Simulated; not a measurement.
RbH (started from an entry of an open crystallographic database) with hydrogen sites as listed, relaxed with r2SCAN, was run in a PAW code under altered settings. All numbers are computed, without spin polarisation but where a row says otherwise.

```
Rb H
1.0
     0.00000    3.00215    3.00215
     3.00215    0.00000    3.00215
     3.00215    3.00215    0.00000
Rb H
1 1
Direct
  0.00000 0.00000 0.00000
  0.50000 0.50000 0.50000
```

The base run's other keys:
```yaml
kpoints:
  mp_grid: { grid: [6, 6, 6] }
hamiltonian:
  xc: pbe
scf:
  occupations: { method: fixed }
  n_extra_bands: 4
```

It takes 6 iterations with 1067 plane waves at 420 eV and 16 k points, and leaves a mean stress of +0.27 GPa. The gap over this mesh is 2.911 eV.

Outcomes, with energy and stress as changes against the base:
```tsv
setting	outcome	ΔF (meV/atom)	Δ mean stress (GPa)	gap on the mesh (eV)	iterations
scf.mixing.ndim: 30	converged	0.0	0.00	2.911	6
basis.ecutwfc: 40	converged, warned	+33682	-5.65	0.751	9
scf.mixing.preconditioner: kerker	converged	0.0	0.00	2.911	6
scf.n_bands: 12	refused	–	–	–	–
kpoints.mp_grid.grid: [3, 3, 3]	converged	-5.1	-0.09	4.100	6
scf.mixing.beta: 5.0	refused	–	–	–	–
scf.n_extra_bands: 0	converged	0.0	0.00	2.911	6
kpoints.mp_grid.grid: [1, 1, 1]	converged	-608	+4.06	8.552	6
scf.mixing.beta: 0.005	converged	0.0	0.00	2.911	10
scf.n_extra_bands: 5000	refused	–	–	–	–
hamiltonian.pseudopotentials: nc (cutoff then 980 eV)	converged	–	0.00	2.911	7
hamiltonian.xc: pbesol	converged	–	-0.72	2.721	6
hamiltonian.xc: scan	refused	–	–	–	–
```
A dash marks a value that wasn't obtained or can't be compared. Stress is positive in compression.

- basis.ecutwfc: 40. 27 plane waves in place of 1067. The free energy moves by +33682 meV an atom, the mean stress by -5.65 GPa and the gap on the mesh by -2.160 eV (to 0.751). The basis is too small: these are errors of the cutoff. Warned: cutoff below recommended.
- scf.n_bands: 12. The program doesn't start. Error: YAML parse error: line 16 column 3: unknown field `n_bands`, expected one of max_iter, algorithm, n_extra_bands, self_checks, convergence, lower_state_search, omitted_lower_state_checks, lower_solution_reach, mixing, occupations, eigensolver, initial_density, exx
- kpoints.mp_grid.grid: [3, 3, 3]. The free energy moves by -5.1 meV an atom, the mean stress by -0.09 GPa and the gap on the mesh by +1.189 eV (to 4.100). The gap changes mostly because other points are sampled; a mesh that misses a band edge overestimates it. The mesh is too coarse.
- scf.mixing.beta: 5.0. It is rejected at once. Error: invalid value for `scf.mixing.beta`: must be finite and in (0, 1]; got 5
- kpoints.mp_grid.grid: [1, 1, 1]. The free energy moves by -608 meV an atom, the mean stress by +4.06 GPa and the gap on the mesh by +5.641 eV (to 8.552). The gap changes mostly because other points are sampled; a mesh that misses a band edge overestimates it. The mesh is too coarse.
- scf.n_extra_bands: 5000. The input is refused before any iteration. Error: inconsistent input (scf.n_extra_bands, basis.ecutwfc, kpoints): n_bands = 5005 exceeds the smallest per-k basis n_pw = 1034 (k-point 12, counted from 0 among those solved) — raise basis.ecutwfc or lower scf.n_extra_bands
- hamiltonian.xc: pbesol. The mean stress moves by -0.72 GPa and the gap on the mesh by -0.190 eV (to 2.721). It's another functional on the same cell, so totals aren't comparable.
- hamiltonian.xc: scan. The input is refused before any iteration. Error: YAML parse error: line 12 column 7: hamiltonian.xc: unknown variant `scan`, expected one of […]

Within 1 meV an atom, 0.1 GPa and 0.005 eV of the base stay: scf.mixing.ndim: 30; scf.mixing.preconditioner: kerker; scf.n_extra_bands: 0; scf.mixing.beta: 0.005.
